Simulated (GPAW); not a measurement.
Nd:

```
CELL_PARAMETERS angstrom
-2.07547 2.07547 2.07547
2.07547 -2.07547 2.07547
2.07547 2.07547 -2.07547
ATOMIC_POSITIONS crystal
Nd 0.00000 0.00000 0.00000
```

This isn't the form of Nd at room conditions, which is double hcp.

```yaml
Program: GPAW 26.7.0
Task: single point
Functional: PBE
Potentials_or_basis: GPAW PAW data sets (gpaw-data 1.2.1)
Cutoff: 800 eV
Basis: pw
k_mesh: 9 × 9 × 9
Occupations: fermi-dirac, width 0.05 eV
Spin: collinear spin, ferromagnetic start
Starting_moments: "[3.0] μB"
```

On this cell: pressure -1.7 GPa; net moment 4.11 μB per cell; site moments Nd +3.39 μB; band gap on the k mesh none (metal or under the smearing width).

The same run follows on a disturbed copy (cell strained at random at fixed volume):

```
Nd
1.0
    -2.10593    2.05570    2.07595
     2.04240   -2.10896    2.06568
     2.10587    2.10890   -2.12921
Nd
1
Direct
  0.99119 0.00194 0.98349
```

Task: What changes?

Result: The energy (extrapolated to zero smearing) moves by +2.1 meV/atom; pressure -1.7 GPa; net moment 4.11 μB per cell; site moments Nd +3.39 μB; band gap on the k mesh none (metal or under the smearing width).

Stress tensor (GPa, compression positive):
```
-1.75 -0.01  0.38
-0.01 -1.69  0.31
 0.38  0.31 -1.77
```

Caveats: one-centre terms of the f shell are cut off; the magnetic or orbital state may not be the lowest; spin-orbit coupling is left out, which moves the levels of the heavy elements.

Cost: of two timed runs behind this (PBE single point), the shorter took 42 s of wall time and the longer 18 min, on one thread of Arm Neoverse V1 or Intel Xeon 6975P-C (Granite Rapids). The hosts were shared, so the times are rough.
